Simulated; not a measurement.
**InGaP2: the effect of functional**

InGaP2:

```
In Ga P
1.0
     1.98599    1.14661    6.49891
    -1.98599    1.14661    6.49891
     0.00000   -2.29322    6.49891
In Ga P
1 1 2
Direct
  0.49975 0.49975 0.49975
  0.99978 0.99978 0.99978
  0.37004 0.37004 0.37004
  0.88043 0.88043 0.88043
```

The cell comes from a database or a generator and needn't be the stable form of this composition.

The cell isn't the ideal one: volume scaled by 0.94.

Alike in all runs:

```yaml
Program: an electronic-structure code
Task: single point
Potentials_or_basis: built-in PAW
k_mesh: 8 × 8 × 8
Occupations: fermi-dirac, width 0.05 eV
Spin: no spin polarisation
```

| functional | cutoff | gap on the mesh (eV) | pressure (GPa) | largest force (eV/Å) |
| --- | --- | --- | --- | --- |
| LDA | 420 eV (not typed: the program's choice for these potentials) | 0.69 | -0.2 | 0.11 |
| PBEsol | 420 eV (not typed: the program's choice for these potentials) | 0.81 | 1.9 | 0.14 |
| r2SCAN | 500 eV (not typed: the program's choice for these potentials) | ? | ? | ? |

Task: What does the run with functional r2SCAN give?

Result: gap on the mesh 1.29 eV; pressure 2.9 GPa; largest force 0.14 eV/Å.

Caveats: spin-orbit coupling is left out, which moves the levels of the heavy elements; the PAW data sets come from PBE, with cores solved anew for the run's functional, which leaves a small shift of forces and pressure.

A k mesh can miss the band edges.

Runs at the PBE level aren't shown here.

Wall-clock times with 4 atoms in the input: LDA single point, 7.3 s; PBEsol single point, 7.4 s; r2SCAN single point, 21 s. They ran on one thread of Intel Xeon at 2.3 GHz. Launch command: `dft run input.yaml --threads 1 --pin off --max-ram 3584MiB --backend cpu --events-out ev --progress --plain --runs-dir out`. The times give a sense of scale, and aren't a controlled comparison. The hosts were shared with other jobs. The program was a development build.
